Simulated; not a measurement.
# CaCl₂: the gap under strain

CaCl₂, Pnnm, a = 6.251 Å, b = 6.490 Å, c = 4.153 Å. The program: r2SCAN, PAW, 500 eV, Γ-centred 4×4×6 mesh on 6 atoms, Gaussian smearing 0.02 eV; no spin polarisation. Series: uniaxial strain along c, with a, b and atoms relaxed; x is the strain in per cent. The gap is sought over the whole zone.

| x (%) | gap y (eV) |
| --- | --- |
| -3.0 | 5.988 |
| -2.0 | 6.002 |
| -1.0 | 6.013 |
| 0.0 | 6.024 |
| 1.0 | 6.031 |
| 2.0 | ? |
| 3.0 | 6.043 |

**Question.** Fit y = E0 + c1 x + c2 x² to the other rows, give the deformation potential for this strain, and predict the missing gap.

**Answer.** Least squares on the rows shown. y = 6.0233 + 0.0091143 x − 0.00086905 x². The deformation potential is 100 c1 = 0.91 eV per unit strain. At x = 2.0 the fit asked for gives 6.038 eV. The run gave 6.038 eV, the same to the digits shown. Note that a band edge changes its point in the zone among the fitted rows.

Semilocal functionals give gaps under the measured ones; changes of the gap mostly carry over better.

Time and hardware: 14 of the runs behind this (inputs of 6 atoms) took 23 s to 2.8 min of wall time each (median 92 s), on one thread of Arm Neoverse V2. The hosts were shared, and the program was a development build.
